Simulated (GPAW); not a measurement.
# Zn (Im-3m) in GPAW: further runs

One crystal, Zn, is run at these levels: PBEsol+D3(BJ), PBEsol+D3(BJ)+ATM, PBEsol+D4; tasks: relaxation of cell and atoms.

Program: GPAW 26.7.0. These are calculated values, not measurements. Logs are shortened: lines on timing, memory, paths and dates and some standing lists are left out, and cuts for length are marked. The log counts tension as positive stress, the text compression.

**1. The structure**

It takes space group Im-3m (No. 229, cubic). The conventional cell has a = 3.138 Å, b = 3.138 Å, c = 3.138 Å, α = 90.00°, β = 90.00°, γ = 90.00°. Around Zn (site symmetry m-3m) lie 8 Zn at 2.72 Å.

This isn't the form of Zn at room conditions, which is hcp.

**2. Relaxation of cell and atoms, PBEsol+D3(BJ)**

Contents of run.py:

```python
from ase import Atoms
from ase.calculators.mixing import SumCalculator
from ase.filters import FrechetCellFilter
from ase.io import write
from ase.optimize import BFGS
from dftd3.ase import DFTD3
from gpaw import GPAW, PW, setup_paths

setup_paths.insert(0, '.')

atoms = Atoms(['Zn'],
              cell=[[-1.569037, 1.569037, 1.569037],
                    [1.569037, -1.569037, 1.569037],
                    [1.569037, 1.569037, -1.569037]],
              scaled_positions=[[0.0, 0.0, 0.0]],
              pbc=True)

calc = GPAW(mode=PW(600),
            xc='PBEsol',
            kpts={'size': (12, 12, 12), 'gamma': True},
            occupations={'name': 'fermi-dirac', 'width': 0.05},
            nbands=13,
            convergence={'density': 1e-05, 'forces': 0.0001},
            maxiter=150,
            txt='gpaw.txt')
atoms.calc = SumCalculator([calc, DFTD3(method='pbesol', damping='d3bj')])
opt = BFGS(FrechetCellFilter(atoms), trajectory='relax.traj', logfile='-')
done = opt.run(fmax=0.02, steps=60)
calc.write('gs.gpw')
write('result.traj', atoms)
print('Converged:', done)
print('Cell:', atoms.cell.cellpar().round(4))
print('Volume:', round(atoms.get_volume(), 4))
print(atoms.get_scaled_positions().round(5))
```

Potentials or basis: PAW data sets generated in the run's folder for this functional, pw.

Run with:

```
$ gpaw-setup -f PBEsol Zn
$ OMP_NUM_THREADS=1 python run.py
```

gpaw.txt:

```text
__  _  _
 | _ |_)|_||  |
 |__||  | ||/\| - 26.7.0

Input parameters:
  mode=PW(ecut=600.0),
  convergence={'density': 1e-05, 'forces': 0.0001},
  kpts=MonkhorstPack(size=(12, 12, 12), gamma=True),
  maxiter=150,
  nbands=13,
  occupations=Occupations(name='fermi-dirac', width=0.05),
  xc=XC(name='PBEsol')

Diagonalizing LCAO Hamiltonian
Converting LCAO to pw mode

       Zn

Atoms  # Å, Bohr magnetons
|   | symbol |        x |        y |        z |    initial magnetic moments |
|---|--------|----------|----------|----------|-----------------------------|
| 0 |     Zn | 0.000000 | 0.000000 | 0.000000 | ( 0.0000,  0.0000,  0.0000) |

Unit cell  # Å
| periodic |         x |         y |         z |  lengths |     angles |
|----------|-----------|-----------|-----------|----------|------------|
|      yes | -1.569037 |  1.569037 |  1.569037 | 2.717652 | 109.471221 |
|      yes |  1.569037 | -1.569037 |  1.569037 | 2.717652 | 109.471221 |
|      yes |  1.569037 |  1.569037 | -1.569037 | 2.717652 | 109.471221 |

Number of symmetries: 48
Symmetry operations  # r_c * U_cc + t_c -> r_c
|    | kind |            matrix            |
|----|------|------------------------------|
|  0 |  σ   |  1, 1, 1,  0, 0,-1,  0,-1, 0 |
|  1 |  C4  |  1, 1, 1,  0, 0,-1, -1, 0, 0 |
|  2 |  C2  |  1, 1, 1,  0,-1, 0,  0, 0,-1 |
|  3 |  S6  |  1, 1, 1,  0,-1, 0, -1, 0, 0 |
|  4 |  S6  |  1, 1, 1, -1, 0, 0,  0, 0,-1 |
|  5 |  C4  |  1, 1, 1, -1, 0, 0,  0,-1, 0 |
|  6 |  E   |  1, 0, 0,  0, 1, 0,  0, 0, 1 |
|  7 |  σ   |  1, 0, 0,  0, 1, 0, -1,-1,-1 |
|  8 |  σ   |  1, 0, 0,  0, 0, 1,  0, 1, 0 |
|  9 |  C3  |  1, 0, 0,  0, 0, 1, -1,-1,-1 |
| 10 |  C3  |  1, 0, 0, -1,-1,-1,  0, 1, 0 |
[... 177 lines left out ...]
Fermi level: 6.375
Eigenvalues  # (at kpt = [-0.000, -0.000, -0.000])
| band index |      eig [eV] | occ [0-2] |
|------------|---------------|-----------|
|          0 |        -3.930 |     2.000 |
|          1 |        -1.286 |     2.000 |
|          2 |        -1.286 |     2.000 |
|          3 |        -1.286 |     2.000 |
|          4 |        -0.791 |     2.000 |
|          5 |        -0.791 |     2.000 |
|          6 |        25.335 |     0.000 |
|          7 |        25.335 |     0.000 |
|          8 |        25.335 |     0.000 |
|          9 |        26.907 |     0.000 |
|         10 |        26.907 |     0.000 |
|         11 |        26.907 |     0.000 |
|         12 |        28.305 |     0.000 |

No gap
No difference between direct/indirect transitions

Stress tensor  # eV/Ang^3
|        x |        y |        z |
|----------|----------|----------|
| 0.033803 | 0.000000 | 0.000000 |
| 0.000000 | 0.033803 | 0.000000 |
| 0.000000 | 0.000000 | 0.033803 |

Forces  # eV/Ang
|       x |        y |       z |
|---------|----------|---------|
| 0.00000 | -0.00000 | 0.00000 |  # Zn   0

Interpolating wave functions to new cell

       Zn

Atoms  # Å, Bohr magnetons
|   | symbol |        x |         y |        z |    initial magnetic moments |
|---|--------|----------|-----------|----------|-----------------------------|
| 0 |     Zn | 0.000000 | -0.000000 | 0.000000 | ( 0.0000,  0.0000,  0.0000) |

Unit cell  # Å
| periodic |         x |         y |         z |  lengths |     angles |
|----------|-----------|-----------|-----------|----------|------------|
|      yes | -1.549340 |  1.549340 |  1.549340 | 2.683535 | 109.471221 |
|      yes |  1.549340 | -1.549340 |  1.549340 | 2.683535 | 109.471221 |
|      yes |  1.549340 |  1.549340 | -1.549340 | 2.683535 | 109.471221 |

Number of symmetries: 48
Symmetry operations  # r_c * U_cc + t_c -> r_c
|    | kind |            matrix            |
|----|------|------------------------------|
|  0 |  σ   |  1, 1, 1,  0, 0,-1,  0,-1, 0 |
|  1 |  C4  |  1, 1, 1,  0, 0,-1, -1, 0, 0 |
|  2 |  C2  |  1, 1, 1,  0,-1, 0,  0, 0,-1 |
|  3 |  S6  |  1, 1, 1,  0,-1, 0, -1, 0, 0 |
|  4 |  S6  |  1, 1, 1, -1, 0, 0,  0, 0,-1 |
|  5 |  C4  |  1, 1, 1, -1, 0, 0,  0,-1, 0 |
|  6 |  E   |  1, 0, 0,  0, 1, 0,  0, 0, 1 |
|  7 |  σ   |  1, 0, 0,  0, 1, 0, -1,-1,-1 |
|  8 |  σ   |  1, 0, 0,  0, 0, 1,  0, 1, 0 |
|  9 |  C3  |  1, 0, 0,  0, 0, 1, -1,-1,-1 |
| 10 |  C3  |  1, 0, 0, -1,-1,-1,  0, 1, 0 |
| 11 |  σ   |  1, 0, 0, -1,-1,-1,  0, 0, 1 |
| 12 |  σ   |  0, 1, 0,  1, 0, 0,  0, 0, 1 |
| 13 |  C2  |  0, 1, 0,  1, 0, 0, -1,-1,-1 |
| 14 |  C3  |  0, 1, 0,  0, 0, 1,  1, 0, 0 |
| 15 |  S4  |  0, 1, 0,  0, 0, 1, -1,-1,-1 |
| 16 |  S4  |  0, 1, 0, -1,-1,-1,  1, 0, 0 |
[... 171 lines left out ...]
Fermi level: 6.809
Eigenvalues  # (at kpt = [-0.000, -0.000, -0.000])
| band index |      eig [eV] | occ [0-2] |
|------------|---------------|-----------|
|          0 |        -3.830 |     2.000 |
|          1 |        -0.988 |     2.000 |
|          2 |        -0.988 |     2.000 |
|          3 |        -0.988 |     2.000 |
|          4 |        -0.459 |     2.000 |
|          5 |        -0.459 |     2.000 |
|          6 |        26.375 |     0.000 |
|          7 |        26.375 |     0.000 |
|          8 |        26.375 |     0.000 |
|          9 |        27.635 |     0.000 |
|         10 |        27.635 |     0.000 |
|         11 |        27.635 |     0.000 |
|         12 |        29.210 |     0.000 |

No gap
No difference between direct/indirect transitions

Stress tensor  # eV/Ang^3
|         x |        y |         z |
|-----------|----------|-----------|
|  0.020533 | 0.000000 | -0.000000 |
|  0.000000 | 0.020533 |  0.000000 |
| -0.000000 | 0.000000 |  0.020533 |

Forces  # eV/Ang
|       x |       y |       z |
|---------|---------|---------|
| 0.00000 | 0.00000 | 0.00000 |  # Zn   0

Interpolating wave functions to new cell

       Zn

Atoms  # Å, Bohr magnetons
|   | symbol |        x |        y |         z |    initial magnetic moments |
|---|--------|----------|----------|-----------|-----------------------------|
| 0 |     Zn | 0.000000 | 0.000000 | -0.000000 | ( 0.0000,  0.0000,  0.0000) |

Unit cell  # Å
| periodic |         x |         y |         z |  lengths |     angles |
|----------|-----------|-----------|-----------|----------|------------|
|      yes | -1.485381 |  1.485381 |  1.485381 | 2.572755 | 109.471221 |
|      yes |  1.485381 | -1.485381 |  1.485381 | 2.572755 | 109.471221 |
|      yes |  1.485381 |  1.485381 | -1.485381 | 2.572755 | 109.471221 |

Number of symmetries: 48
Symmetry operations  # r_c * U_cc + t_c -> r_c
|    | kind |            matrix            |
|----|------|------------------------------|
|  0 |  σ   |  1, 1, 1,  0, 0,-1,  0,-1, 0 |
|  1 |  C4  |  1, 1, 1,  0, 0,-1, -1, 0, 0 |
|  2 |  C2  |  1, 1, 1,  0,-1, 0,  0, 0,-1 |
|  3 |  S6  |  1, 1, 1,  0,-1, 0, -1, 0, 0 |
|  4 |  S6  |  1, 1, 1, -1, 0, 0,  0, 0,-1 |
|  5 |  C4  |  1, 1, 1, -1, 0, 0,  0,-1, 0 |
|  6 |  E   |  1, 0, 0,  0, 1, 0,  0, 0, 1 |
|  7 |  σ   |  1, 0, 0,  0, 1, 0, -1,-1,-1 |
|  8 |  σ   |  1, 0, 0,  0, 0, 1,  0, 1, 0 |
|  9 |  C3  |  1, 0, 0,  0, 0, 1, -1,-1,-1 |
| 10 |  C3  |  1, 0, 0, -1,-1,-1,  0, 1, 0 |
| 11 |  σ   |  1, 0, 0, -1,-1,-1,  0, 0, 1 |
| 12 |  σ   |  0, 1, 0,  1, 0, 0,  0, 0, 1 |
| 13 |  C2  |  0, 1, 0,  1, 0, 0, -1,-1,-1 |
| 14 |  C3  |  0, 1, 0,  0, 0, 1,  1, 0, 0 |
| 15 |  S4  |  0, 1, 0,  0, 0, 1, -1,-1,-1 |
| 16 |  S4  |  0, 1, 0, -1,-1,-1,  1, 0, 0 |
[... 430 lines left out ...]
No gap
No difference between direct/indirect transitions

Stress tensor  # eV/Ang^3
|         x |         y |         z |
|-----------|-----------|-----------|
| -0.026539 |  0.000000 | -0.000000 |
|  0.000000 | -0.026539 |  0.000000 |
| -0.000000 |  0.000000 | -0.026539 |

Forces  # eV/Ang
|        x |        y |       z |
|----------|----------|---------|
| -0.00000 | -0.00000 | 0.00000 |  # Zn   0

Interpolating wave functions to new cell

       Zn

Atoms  # Å, Bohr magnetons
|   | symbol |        x |        y |        z |    initial magnetic moments |
|---|--------|----------|----------|----------|-----------------------------|
| 0 |     Zn | 0.000000 | 0.000000 | 0.000000 | ( 0.0000,  0.0000,  0.0000) |

Unit cell  # Å
| periodic |         x |         y |         z |  lengths |     angles |
|----------|-----------|-----------|-----------|----------|------------|
|      yes | -1.501458 |  1.501458 |  1.501458 | 2.600602 | 109.471221 |
|      yes |  1.501458 | -1.501458 |  1.501458 | 2.600602 | 109.471221 |
|      yes |  1.501458 |  1.501458 | -1.501458 | 2.600602 | 109.471221 |

Number of symmetries: 48
Symmetry operations  # r_c * U_cc + t_c -> r_c
|    | kind |            matrix            |
|----|------|------------------------------|
|  0 |  σ   |  1, 1, 1,  0, 0,-1,  0,-1, 0 |
|  1 |  C4  |  1, 1, 1,  0, 0,-1, -1, 0, 0 |
|  2 |  C2  |  1, 1, 1,  0,-1, 0,  0, 0,-1 |
|  3 |  S6  |  1, 1, 1,  0,-1, 0, -1, 0, 0 |
|  4 |  S6  |  1, 1, 1, -1, 0, 0,  0, 0,-1 |
|  5 |  C4  |  1, 1, 1, -1, 0, 0,  0,-1, 0 |
|  6 |  E   |  1, 0, 0,  0, 1, 0,  0, 0, 1 |
|  7 |  σ   |  1, 0, 0,  0, 1, 0, -1,-1,-1 |
[... 142 lines left out ...]
convergence criteria:
- Maximum integral of absolute [dens]ity change: 1e-05 electrons / valence electron
- Maximum change in the atomic [forces] across last 2 cycles: 0.0001 eV/Ang OR
Maximum error relative to the maximum force is below inf
- Maximum [total energy] change in last 3 cyles: 0.0005 eV / valence electron
- Maximum integral of absolute [eigenst]ate change: 4e-08 eV^2 / valence electron
maximum number of iterations: 150

SCF iterations
|iter     | |      energy | eigst |  dens |force |
|---------|-|-------------|-------|-------|------|
|iter:   1| |   -1.558034 | -2.52 |       |      |
|iter:   2| |   -1.557981 | -5.39 | -2.81 |      |
|iter:   3| |   -1.557828c| -4.78 | -2.86 |      |
|iter:   4| |   -1.557824c| -6.40 | -3.47 |      |
|iter:   5| |   -1.557824c| -6.33 | -3.73 |      |
|iter:   6| |   -1.557824c| -8.56c| -4.70 |      |
|iter:   7| |   -1.557824c| -8.55c| -4.87 |      |
|iter:   8| |   -1.557824c|-10.71c| -7.14c|      |
|iter:   9| |   -1.557824c|-10.63c| -7.46c|-24.96c|

Converged in 9 steps
Energy contributions relative to reference atoms: (reference = -48822.745610)

Energy contributions:
  Kinetic:          -0.948666
  Coulomb:           3.125876
  Zero:             -0.037349
  External:          0.000000
  Xc:               -3.696089
  Entropy:          -0.003191
  Spinorbit:         0.000000
  ----------------------------
  Free energy:      -1.559419
  Extrapolated:     -1.557824

dipole moment: (-2.899497, -2.899497, -2.899497)  # |e|*Ang

Fermi level: 8.018
Eigenvalues  # (at kpt = [-0.000, -0.000, -0.000])
| band index |      eig [eV] | occ [0-2] |
|------------|---------------|-----------|
|          0 |        -3.553 |     2.000 |
|          1 |        -0.203 |     2.000 |
|          2 |        -0.203 |     2.000 |
|          3 |        -0.203 |     2.000 |
|          4 |         0.419 |     2.000 |
|          5 |         0.419 |     2.000 |
|          6 |        29.127 |     0.000 |
|          7 |        29.127 |     0.000 |
[... 9 lines left out ...]
Stress tensor  # eV/Ang^3
|         x |         y |         z |
|-----------|-----------|-----------|
| -0.030115 |  0.000000 | -0.000000 |
|  0.000000 | -0.030115 | -0.000000 |
| -0.000000 | -0.000000 | -0.030115 |

Forces  # eV/Ang
|       x |       y |       z |
|---------|---------|---------|
| 0.00000 | 0.00000 | 0.00000 |  # Zn   0

# Writing to gs.gpw (mode='')
```

It took 34 s on 1 thread of Arm Neoverse V2, shared host; peak memory 0.19 GiB.

Results:

* Free energy: -1.9634 eV
* Relaxed volume: 13.54 Å³/atom
* Relaxed cell: a = 2.601 Å, b = 2.601 Å, c = 2.601 Å, α = 109.47°, β = 109.47°, γ = 109.47°
* Space group after relaxing (to 0.05 Å): Im-3m (No. 229)
* Energy gained by relaxing: 64.1 meV/atom
* Ionic steps: 5
* Pressure after relaxing: 0.0 GPa
* Band gap on the k mesh: none (metal or under the smearing width)
* Dispersion energy per atom: -0.404 eV

The path:
| step | energy change (eV) | largest force (eV/Å) | pressure (GPa) | volume (Å³) |
| --- | --- | --- | --- | --- |
| 1 | 0.0000 | 0.0000 | -9.17 | 15.45 |
| 2 | -0.0295 | 0.0000 | -7.33 | 14.88 |
| 3 | -0.0593 | 0.0000 | 3.50 | 13.11 |
| 4 | -0.0640 | 0.0000 | -0.54 | 13.61 |
| 5 | -0.0641 | 0.0000 | -0.02 | 13.54 |

Final structure:
```cif
data_structure
_symmetry_space_group_name_H-M 'P 1'
_symmetry_Int_Tables_number 1
_cell_length_a 2.6006
_cell_length_b 2.6006
_cell_length_c 2.6006
_cell_angle_alpha 109.471
_cell_angle_beta 109.471
_cell_angle_gamma 109.471
_cell_volume 13.54
loop_
_atom_site_label
_atom_site_type_symbol
_atom_site_fract_x
_atom_site_fract_y
_atom_site_fract_z
_atom_site_occupancy
Zn1 Zn 0.00000 0.00000 0.00000 1
```

Caveat: the real-space grid changes only in steps as the cell moves; pairwise dispersion overbinds metals, which lowers pressure and volume.

[end of part 1 of 2]
